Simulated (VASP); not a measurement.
Here is a VASP 6.6.1 calculation.

File INCAR:

```
ALGO     = Fast           # electronic algorithm
EDIFF    = 1E-7           # SCF threshold, eV
ENCUT    = 520            # plane-wave cutoff, eV
GGA      = RE             # functional
ISIF     = 2              # what is computed and relaxed
ISMEAR   = -1             # smearing method
LASPH    = T              # aspherical terms in the spheres
LCHARG   = T              # write CHGCAR
LELF     = T              # ELF
LREAL    = F              # projectors in reciprocal space
LVHAR    = T            
LWAVE    = F              # write WAVECAR
NBANDS   = 12             # bands
NELM     = 100            # most SCF steps
PREC     = Accurate       # precision mode
SIGMA    = 0.1            # smearing width, eV
```

KPOINTS

```
k-points
0
Gamma
  13 13 11
```

The input POSCAR:

```
Pa
1.0
   -1.9703833469      1.9742961772      1.6050306229
    1.9742961772     -1.9703833469      1.6050306229
    1.9676192950      1.9676192950     -1.6002876151
Pa
1
Direct
    0.0000000000      0.0000000000      0.0000000000
```

Potentials or basis: VASP PAW PBE potentials, release 64 (Pa).

Command:

```bash
$ cat potpaw_PBE.64/Pa/POTCAR > POTCAR
$ mpirun -np 1 vasp_std > vasp.out
```

(1) Predict the band gap on the k mesh.

(2) Predict the pressure.

Results:

(1) none (metal or under the smearing width).

(2) 1.1 GPa.

Caveat: the PAW data sets were made with another functional, which shifts forces and pressure a little; spin-orbit coupling is left out, which moves the levels of the heavy elements.

Cost: the revPBE single point behind this took 2.1 min (wall time) on one MPI rank of Intel Xeon Platinum 8559C (Emerald Rapids). The host was shared with other jobs.
